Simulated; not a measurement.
# Y as a substitutional atom in several crystals

Calculated with a plane-wave PAW code (scalar-relativistic, PAW set soft_2), not measured. Atoms are relaxed in small periodic supercells at the host's cell. Formation energies are those of the neutral defect, with atoms from and to the elements' standard states and no corrections; they are left out where an element with a U changes, an open 4f shell is known to end too high at times, atoms moved far or the cell holds a carrier in a band. Distances are those to the atoms of the nearest element, out to 1.25 times the shortest (mean and range); atoms of other elements can lie among them. They are left out where the atom moved off its site or the cell is too small to hold the shell. Moments under 0.05 μB aren't shown.

| host | gap of the host (eV) | method | host atoms | formation energy (eV) | moment on the added atom (μB) | nearest element, host → defect (Å) | notes |
| --- | --- | --- | --- | --- | --- | --- | --- |
| ZrO2 (group 14), on Zr | 3.6 | PBE | 24 | – | – | 7 O: 2.17 (2.06 to 2.30) → 2.27 (2.19 to 2.35) | c d |
| ZrO2 (group 14), on Zr | 3.6 | PBEsol | 24 | – | – | 7 O: 2.15 (2.05 to 2.25) → 2.25 (2.16 to 2.32) | c d |
| Ga2O3 (group 12), on Ga | 2.2 | PBEsol | 40 | -3.39 | – | 6 O: 2.00 (1.94 to 2.08) → 2.21 (2.13 to 2.29) | c |
| ZnS (group 216), on Zn | 2.1 | PBEsol | 32 | – | 0.19 | 4 S: 2.32 → 2.57 | a d |
| ZnS (group 216), on Zn | 2.0 | PBE | 32 | – | 0.16 | 4 S: 2.36 → 2.59 | a d |
| Ga2O3 (group 12), on Ga | 2.0 | PBE | 40 | -3.58 | – | 6 O: 2.03 (1.97 to 2.11) → 2.23 (2.15 to 2.31) | c |
| GaN (group 186), on Ga | 1.9 | PBEsol | 36 | -0.73 | – | 4 N: 1.95 → 2.16 (2.16 to 2.18) | a |
| SrTiO3 (group 221), on Ti | 1.9 | PBEsol | 35 | – | – | 6 O: 1.95 → 2.11 | a b d e |

Notes: a, atoms kept the symmetry of the start, so a distorted state could lie lower; b, the moment set at the start was not kept; c, one start alone; d, the neutral cell holds a carrier in a band of the host; e, the odd electron ends without a moment, so a state with one unpaired electron may lie lower.

Caveats: small cells.

Run times: 41 of the runs behind this took 0.66 s to 3.4 min of wall time each (median 12 s), on 8 threads of various Arm Neoverse and Intel Xeon processors. Of these: PBEsol single point (5 runs, 24 to 40 atoms), 1.1 to 12 s each; PBEsol cell relaxation (5 runs, 2 to 12 atoms), 1.5 to 31 s each; PBEsol phonon run (3 runs), 3.9 to 61 s each; PBE cell relaxation (3 runs, 2 to 12 atoms), 1.6 to 39 s each; PBE phonon run (2 runs), 6.2 s to 1.9 min each; PBE relaxation (5 runs, 24 to 40 atoms), 19 s to 1.7 min each. The times give a sense of scale, and aren't a controlled comparison. The machines were shared, and the program was a development build.
